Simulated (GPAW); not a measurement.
Runs of GPAW 26.7.0 on Cu3Au (Auricupride). Symmetry: Pm-3m, No. 221, cubic system. The conventional cell has a = 3.740 Å, b = 3.740 Å, c = 3.740 Å, α = 90.00°, β = 90.00°, γ = 90.00°. Au (site symmetry m-3m) has 12 Cu at 2.64 Å as nearest neighbours. Cu (site symmetry 4/mmm) is surrounded by 4 Au at 2.64 Å and 8 Cu at 2.64 Å. 

| level | potentials or basis | fmax | max steps | eigensolver | gap on the mesh (eV) | pressure (GPa) | relaxed volume (Å³/atom) |
| --- | --- | --- | --- | --- | --- | --- | --- |
| RPBE+D4 | the program's PAW data sets (release 1.2.1) made for this functional, pw | 0.01 eV/Å | 100 | - | none | 0.0 | 13.00 |
| BLYP+D4 | PAW data sets generated in the run's folder for this functional, pw | 0.02 eV/Å | 100 | davidson | none | 0.0 | 13.27 |
| BLYP+D3(BJ) | PAW data sets generated in the run's folder for this functional, pw | 0.01 eV/Å | 40 | davidson | none | 0.0 | (a) |
| revPBE+D4 | the program's PAW data sets (release 1.2.1) made for this functional, pw | 0.05 eV/Å | 40 | - | none | 0.0 | 13.00 |
| revPBE+D3(BJ) | the program's PAW data sets (release 1.2.1) made for this functional, pw | 0.02 eV/Å | 40 | - | none | 0.2 | 12.71 |

Alike in all rows: task relaxation of cell and atoms; no spin polarisation; cell relaxed; k mesh 7 × 7 × 7; cutoff (eV) 600; smearing fermi-dirac 0.05 eV.

Problem. Estimate the missing entries.

Solution. (a) 12.90.

Caveats: with these Cu and Au data sets, volumes or pressures lay over 1.5 % or 2 GPa off other programs in two to four cells of ten; the real-space grid changes only in steps as the cell moves; pairwise dispersion overbinds metals, which lowers pressure and volume.

A k mesh can miss the band edges, and the runs leave out spin-orbit coupling on Au.

A gap of «none» marks a metal or a gap under the smearing width.

Wall times with 4 atoms in the input: BLYP+D3(BJ) cell relaxation, 80 s; revPBE+D3(BJ) cell relaxation, 83 s; revPBE+D4 cell relaxation, 84 s; RPBE+D4 cell relaxation, 85 s; BLYP+D4 cell relaxation, 86 s. They ran on one thread of Arm Neoverse V2. Each time covers all that its run computed. The hosts were shared, so the times are rough.
